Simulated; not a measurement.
**TaRu: strain energy, fitted**

TaRu, P4/mmm, a = 3.043 Å, c = 3.394 Å. The structure is a COD entry; whether it is the stable form wasn't checked. The program: r2SCAN, PAW, 500 eV, Γ-centred 18×18×16 mesh on 2 atoms, Gaussian smearing 0.10 eV; no spin polarisation. Series: biaxial strain in the a-b plane, c and atoms relaxed; x is the strain in per cent. y is the free energy over the unstrained cell, V0 = 15.716 Å³/atom.

```
x (%) y (meV/atom)
 -3.0         36.21
 -1.5          9.28
  0.0          0.00
  1.5             ?
  3.0         29.25
```

Problem. Fit y = c2 x² + c3 x³ to the other rows, turn c2 into a modulus, and predict the missing energy.

Solution. Least squares on the rows shown. y = 3.6455 x² − 0.13036 x³. In eV per unit strain² c2 is 36.45; M is the biaxial modulus (E = M V0 ε²): 36.45 × 160.2 / (15.716) = 372 GPa. The unstrained cell keeps some stress along the strain, worth a slope of -0.42 meV/atom per %, which the form leaves out. At x = 1.5 the fit asked for gives 7.76 meV/atom. The run gave 7.78 meV/atom, so the fit is 0.02 meV/atom too low, within the rms miss on the fitted rows (0.38 meV/atom).

Spin–orbit coupling is left out, which can shift energies with elements as heavy as these.

Wall-clock times with 2 atoms in the input, where recorded: r2SCAN single point, 42 s on one thread of Intel Xeon Platinum 8259CL (Skylake/Cascade Lake); r2SCAN cell relaxation (4 runs), 6.1 to 9.4 min each on one thread of AMD EPYC (Zen 3). Each time covers all that its run computed. The hosts were shared, so the times are rough. The program was a development build.
